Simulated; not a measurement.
# LaIrSi3 (LaSi3Ir-type): a single-point run

Wanted: a converged single-point run for LaIrSi3 (LaSi3Ir-type), and a check of what comes out. The structure is shown as the input types it.

Method: DFT r2SCAN, scalar-relativistic, plane waves, PAW.

2 further runs of the same task are left out: 2 that didn't finish.

## 1. The system as given

The structure is tetragonal, space group I4mm (No. 107). The conventional cell has a = 4.288 Å, b = 4.288 Å, c = 9.867 Å, α = 90.00°, β = 90.00°, γ = 90.00°. La (site symmetry 4mm) is surrounded by 12 Si at 3.15 to 3.37 Å and 5 Ir at 3.40 Å. Si (site symmetry 2mm) has 2 Ir at 2.39 Å and 2 Si at 2.61 Å and 4 La at 3.17 to 3.37 Å as nearest neighbours. Si (site symmetry 4mm) has 1 Ir at 2.39 Å and 4 Si at 2.61 Å and 4 La at 3.15 Å as nearest neighbours. Around Ir (site symmetry 4mm) lie 5 Si at 2.39 Å.

Coordinates:

```
CELL_PARAMETERS angstrom
-2.14389 2.14389 4.93341
2.14389 -2.14389 4.93341
2.14389 2.14389 -4.93341
ATOMIC_POSITIONS crystal
La 0.99858 0.99858 0.00000
Si 0.76194 0.26194 0.50000
Si 0.26194 0.76194 0.50000
Si 0.41259 0.41259 0.00000
Ir 0.65444 0.65444 0.00000
```

## 2. The run

File input.yaml:

```yaml
crystal:
  lattice:
    - [-2.1438882008, 2.1438882008, 4.9334127735]
    - [2.1438882008, -2.1438882008, 4.9334127735]
    - [2.1438882008, 2.1438882008, -4.9334127735]
  atoms:
    - { symbol: La, position: [-0.0014184678, -0.0014184678, 0.0] }
    - { symbol: Si, position: [0.7619431276, 0.2619431276, 0.5] }
    - { symbol: Si, position: [0.2619431276, 0.7619431276, 0.5] }
    - { symbol: Si, position: [0.4125922922, 0.4125922922, 0.0] }
    - { symbol: Ir, position: [0.6544399205, 0.6544399205, 0.0] }
basis:
  ecutwfc: 500
  ecutrho_ratio: 4
kpoints:
  mp_grid: { grid: [1, 1, 1] }
hamiltonian:
  xc: r2scan
scf:
  occupations: { method: gaussian, width: 0.05 }
  max_iter: 80
output:
  forces: true
  stress: true
```

On the command line:

```sh
$ dft run input.yaml --threads 4 --pin off --max-ram 8192MiB --backend cpu --events-out ev --progress --plain --runs-dir out
```

Q: Will this input give a usable result? If not, why, and what should change?

The program finished normally. It gives a largest force of 3.0 eV/Å, which is large; a structure far from rest gives such values too, whatever the setting.

Look at the input: kpoints.mp_grid.grid is [1, 1, 1]. One k-point can't sample the Brillouin zone of so small a cell.

The test: set kpoints.mp_grid.grid to [10, 10, 10].

Run time: one of the runs behind this, the r2SCAN single point (5 atoms in its input), needed 89 s on 4 threads of Arm Neoverse V1, with a peak memory of 1.3 GiB. The host was shared with other jobs. The program was a development build.
